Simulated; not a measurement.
Crystal: InSe.

```
In Se
1.0
     5.82639   -2.05465    0.00000
     5.82639    2.05465    0.00000
    -1.72323    0.00000    4.77135
In Se
2 2
Cartesian
  10.2693 0.0000 0.2235
  -0.3398 0.0000 4.5479
  6.5489 0.0000 3.1918
  3.3807 0.0000 1.5795
```

The cell comes from a database or a generator and needn't be the stable form of this composition.

Base run:

- Program: an electronic-structure code
- Functional: PBEsol
- Potentials or basis: all-electron LAPW, scalar-relativistic
- Cutoff: 240 eV
- Density cutoff: 959 eV
- Basis error allowed: 0.002 eV/atom
- k mesh: 5 × 5 × 4
- Occupations: fermi-dirac, width 0.05 eV
- Spin: no spin polarisation

Its results: band gap on the k mesh 1.05 eV, indirect (least direct gap 1.24 eV); pressure -1.1 GPa; largest force 0.063 eV/Å.

Q: After a change of settings the same cell gave: band gap on the k mesh 1.12 eV, indirect (least direct gap 1.45 eV); pressure -1.1 GPa; largest force 0.076 eV/Å. Which change was it?
A. functional from PBEsol to LDA; k mesh from 5 × 5 × 4 to 7 × 7 × 6
B. functional from PBEsol to r2SCAN; k mesh from 5 × 5 × 4 to 7 × 7 × 6
C. k mesh from 5 × 5 × 4 to 4 × 4 × 4; occupations from fermi-dirac, width 0.05 eV to fermi-dirac, width 0.03 eV

A: C.

Caveats: spin-orbit coupling is left out, which moves the levels of the heavy elements.

Not every run made on this cell is shown here.

Cost: 7 timed runs behind this (inputs of 4 atoms) took 12 s to 3.4 min of wall time each (median 51 s), on 2 threads of Arm Neoverse V2 or Intel Xeon Platinum 8488C (Sapphire Rapids). Of these: PBEsol single point (2 runs), 12 to 41 s each; PBEsol band structure with spin-orbit coupling, 3.4 min. The times give a sense of scale, and aren't a controlled comparison. The hosts were shared, so the times are rough. The program was a development build.
